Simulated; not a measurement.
## CrCl₃: computed properties

Computed with DFT PBE+D3(BJ), scalar-relativistic, plane waves, PAW.

Cutoff 420 eV; k points 6×6×6 on the computed 8-atom cell (Γ-centred); Gaussian smearing, width 0.02 eV; collinear spin from starting moments 2.9 2.9 0 0 0 0 0 0 μB.

The structure is relaxed at this level of theory with its symmetry kept. Whether it is the stable form of this composition wasn't checked.

It takes space group R-3 (No. 148, trigonal). The conventional cell has a = 5.954 Å, b = 5.954 Å, c = 17.228 Å, α = 90.00°, β = 90.00°, γ = 120.00°. Cr (site symmetry 3) has 6 Cl at 2.34 Å as nearest neighbours. Cl (site symmetry 1) is surrounded by 2 Cr at 2.34 Å.

* Volume per atom: 148.7 bohr³
* Kohn–Sham band gap: 1.70 eV, indirect from L to (0.094, 0.375, -0.417) (the valley at (-0.441, 0.000, -0.559) lies within 0.03 eV, so the order isn't resolved)
* Löwdin character of the top 1 eV of the valence band: Cr 3d 70 %, Cl 3p 29 %
* Löwdin character of the lowest 1 eV of the conduction band: Cr 3d 76 %, Cl 3p 20 % (semilocal functionals without a Hubbard U place empty 3d levels too low)
* Electron masses at the edge by Cartesian direction of the computed cell, whose vectors are (2.977, 1.719, 5.743), (-2.977, 1.719, 5.743), (0.000, -3.438, 5.743) Å (m_e; degenerate bands sorted by energy; no spin-orbit coupling): x: 3.9; y: 2.6; z: 2.0
* Hole masses at the edge by Cartesian direction of the computed cell, whose vectors are (2.977, 1.719, 5.743), (-2.977, 1.719, 5.743), (0.000, -3.438, 5.743) Å (m_e; degenerate bands sorted by energy; no spin-orbit coupling): x: 1.9; y: 2.9; z: 6.0
* Electronic dielectric constant xx, yy, zz of the computed cell, whose vectors are (2.977, 1.719, 5.743), (-2.977, 1.719, 5.743), (0.000, -3.438, 5.743) Å (independent particles): 5.5, 5.5, 4.9
* Bader charges (e): Cr (2 in the cell) 1.52, Cl (6 in the cell) -0.51
* Total moment: 6.00 μB per cell
* Site moments (μB; atoms counted from 1 over the whole cell): Cr (atom 1) 2.64, Cr (atom 2) 2.64

Only this magnetic start was tried.

Cost: 12 runs of about 45 core-minutes in all, on Arm Neoverse V2 (shared hosts).